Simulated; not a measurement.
## Ti₃B₄: ideal shear of a crystal plane

These are results of an electronic-structure code, DFT PBE, scalar-relativistic, plane waves, PAW, not measurements. Cutoff 420 eV, Γ-centred 13×12×3 k-points, Gaussian smearing of 0.15 eV. No spin polarisation. Energies are free energies at this smearing, counted from the undisturbed cell; pressure is positive in compression.

Reference structure (relaxed at this level; it needn't be the usual structure):

```
Ti B
1.0
    -3.03932    0.00000    0.00000
     0.00000   -3.26112    0.00000
     0.00000    0.00000   13.74700
Ti B
6 8
Direct
  0.00000 0.50000 0.43517
  0.50000 0.00000 0.93517
  0.50000 0.00000 0.56483
  0.00000 0.50000 0.06483
  0.50000 0.50000 0.25000
  0.00000 0.00000 0.75000
  0.00000 0.50000 0.61832
  0.50000 0.00000 0.11832
  0.50000 0.00000 0.38168
  0.00000 0.50000 0.88168
  0.50000 0.50000 0.68565
  0.00000 0.00000 0.18565
  0.50000 0.50000 0.81435
  0.00000 0.00000 0.31435
```

The cut lies on the cell's a–b face, a (0 0 1) plane (indices in the standard cell, whose axes needn't be the Cartesian ones shown) of area 9.91 Å², between layers 1.78 Å apart. Vector c is tilted by f times 1·a + 0·b (length 3.039 Å) with the atoms' Cartesian places fixed: one unrelaxed fault a cell. The traction is dγ/du, the slope of γ against the slip u in Å. Some rows repeat others by symmetry and weren't run.

```csv
f,γ (mJ/m²),traction (GPa)
0.0000,0,0.0
0.1000,360,23.0
0.2000,1299,36.3
0.3000,2418,35.2
0.4000,3327,23.3
0.5000,3715,0.0
0.6000,3327,-23.3
0.7000,2418,-35.2
0.8000,1299,-36.3
0.9000,360,-23.0
```

Q: Read off the first barrier and the stress needed to climb it, and compare with Frenkel's sinusoid.

A: The first sampled maximum lies at f = 0.500, a slip of 1.52 Å, with γ ≈ 3715 mJ/m², which stands in for the unstable fault energy γ_us, and the steepest sampled slope before it is 36.3 GPa. A sinusoid γ = γ_us sin²(πu/λ) with its maximum there has λ = 3.04 Å and a largest slope πγ_us/λ = 38.4 GPa (1 mJ/m² per Å = 0.01 GPa).

Q: Is there a metastable fault on this line?

A: Apart from points where γ returns to about zero, no local minimum shows among the samples, so at this sampling the line offers no fault for a dislocation to split on; a fault can still lie off the line.

The cut is rigid; relaxing the faces lowers these energies and usually the stresses.

In a metal these slopes depend on the k mesh and the smearing.

Cost: 6 runs of about 5.9 core-minutes in all, on Arm Neoverse V2 (shared hosts).